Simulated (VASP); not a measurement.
Wanted: the native input for a VASP 6.6.1 run.

* Task: Born charges and dielectric tensor
* Functional: PBE
* Potentials or basis: VASP PAW PBE potentials, release 64 (W_sv, O)
* Cutoff: 520 eV
* k mesh: 7 × 7 × 7
* Occupations: gaussian, width 0.02 eV
* Spin: no spin polarisation
* Further INCAR settings: ALGO = Normal; EDIFF = 1e-08; IBRION = 8

The structure of WO3 lies in POSCAR:

```
WO3
1.0
    3.8062047500      0.0000000000      0.0000000000
    0.0000000000      3.8062047500      0.0000000000
    0.0000000000      0.0000000000      3.8062047500
W O
1 3
Direct
    0.0000000000      0.0000000000      0.0000000000
    0.5000000000      0.0000000000      0.0000000000
    0.0000000000      0.5000000000      0.0000000000
    0.0000000000      0.0000000000      0.5000000000
```

The cell comes from a database or a generator and needn't be the stable form of this composition.

One way to write it, as run:

INCAR

```
SYSTEM = WO3
  ALGO = Normal
  EDIFF = 1E-8
  ENCUT = 520
  GGA = PE
  IBRION = 8
  ISIF = 2
  ISMEAR = 0
  LASPH = .TRUE.
  LCHARG = .FALSE.
  LEPSILON = .TRUE.
  LREAL = .FALSE.
  LWAVE = .FALSE.
  NELM = 60
  PREC = Accurate
  SIGMA = 0.02
```

KPOINTS

```
k-points
0
G
  7 7 7
  0 0 0
```

Potentials or basis: VASP PAW PBE potentials, release 64 (W_sv, O).

The run is started by

```sh
$ cat potpaw_PBE.64/W_sv/POTCAR potpaw_PBE.64/O/POTCAR > POTCAR
$ mpirun -np 1 vasp_std > vasp.out
```

Results of the run:

```
Band gap on the k mesh                                  : 0.69 eV, indirect (least direct gap 1.69 eV)
Electronic dielectric tensor (diagonal)                 : 9.96
Born charges (mean of the diagonal)                     : W +13.75; O -4.58 e
Highest phonon frequency at Γ, LO-TO splitting left out : 592 cm⁻¹
Most unstable mode                                      : 258i cm⁻¹
```

Caveat: the gap is small at this level, which inflates the dielectric constant; some modes are imaginary; spin-orbit coupling is left out, which moves the levels of the heavy elements; an odd mesh through Γ misses points on the zone boundary, where band edges often lie.

Run time: 7.2 min on 1 thread of Intel(R) Xeon(R) Platinum 8259CL CPU @ 2.50GHz (Skylake/Cascade Lake), with other jobs on the host, peak memory 0.35 GiB.
